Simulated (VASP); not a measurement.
The system is TeRh.

```
Te Rh
1.0
     3.99000    0.00000    0.00000
    -1.99500    3.45544    0.00000
     0.00000    0.00000    5.66000
Te Rh
2 2
Direct
  0.66667 0.33333 0.75000
  0.33333 0.66667 0.25000
  0.00000 0.00000 0.50000
  0.00000 0.00000 0.00000
```

```yaml
Program: VASP 6.6.1
Task: single point
Functional: PBE
Potentials_or_basis: VASP PAW PBE potentials, release 64 (Te, Rh_pv)
Cutoff: 520 eV
k_mesh: 8 × 8 × 5
Occupations: fermi-dirac, width 0.05 eV
Spin: no spin polarisation
```

On this cell: pressure 5.7 GPa; largest force under 0.003 eV/Å; band gap on the k mesh none (metal or under the smearing width).

The same run follows on a disturbed copy (atoms moved at random, drawn with an rms of 0.05 Å):

```
Te Rh
1.0
     3.99000    0.00000    0.00000
    -1.99500    3.45544    0.00000
     0.00000    0.00000    5.66000
Te Rh
2 2
Cartesian
  2.0229 1.1479 4.2394
  -0.0010 2.2737 1.4381
  0.0068 0.0008 2.8023
  0.0011 -0.0527 -0.0126
```

Problem. What changes?

Solution. The energy (extrapolated to zero smearing) moves by +3.5 meV/atom; pressure 5.8 GPa; largest force 0.310 eV/Å; band gap on the k mesh none (metal or under the smearing width).

Forces in eV/Å, atoms in the order of the input:
```
Te  -0.187 -0.194  0.021
Te   0.089  0.111 -0.275
Rh   0.042 -0.049  0.249
Rh   0.057  0.132  0.005
```

Stress tensor (GPa, compression positive):
```
 5.75 -0.42 -0.03
-0.42  6.75  0.03
-0.03  0.03  4.83
```

Of two timed runs behind this (PBE single point; inputs of 4 atoms), the shorter needed 60 s of wall time and the longer 3.2 min, on one MPI rank of Intel Xeon 6975P-C (Granite Rapids). Launch command: `mpirun -np 1 vasp_std > vasp.out`. The hosts were shared with other jobs, which can slow a run.
